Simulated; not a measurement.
**Which way does AlAs + YP ⇌ AlP + YAs run?**

Plane-wave DFT with scalar-relativistic PAW potentials, cutoff 420 eV, Γ-centred meshes chosen by cell and gap, Gaussian smearing with energies taken to zero width. Every cell was relaxed (cell and atoms) in a run of its own, within the symmetry of its start. Functional: PBEsol.

Total energies hold large constants for each element; a whole number of eV per atom of each element is taken off below, which cancels in a balanced reaction.

| compound | lowest structure computed | structures tried | V (Å³/atom) | gap on mesh (eV) | E (eV per formula unit, common shift removed) |
| --- | --- | --- | --- | --- | --- |
| AlAs | F-43m | 2 | 22.86 | 1.34 | -0.4421 |
| YP | Fm-3m | 3 | 21.99 | 0.00 | -3.4853 |
| AlP | F-43m | 2 | 20.47 | 1.45 | -0.7345 |
| YAs | Fm-3m | 1 | 23.74 | 0.00 | -3.2813 |

Q: Work out the reaction energy at 0 K.

A: ΔE = E(AlP) + E(YAs) − E(AlAs) − E(YP) = -0.088 eV, or -8.5 kJ per mole of reaction (-22.1 meV/atom). The right side is lower: Al takes P and Y takes As. All four are computed as solids; where they are solids at ordinary conditions entropy changes little. A lower structure that wasn't tried would shift the value, and mixed crystals may lie lower than either side.

Run times: 4 timed runs behind this (PBEsol cell relaxation; inputs of 2 atoms) needed 0.73 to 15 s of wall time each, on 1 to 4 threads of various AMD EPYC and Arm Neoverse processors (where recorded). Some hosts were shared with other jobs. The program was a development build.
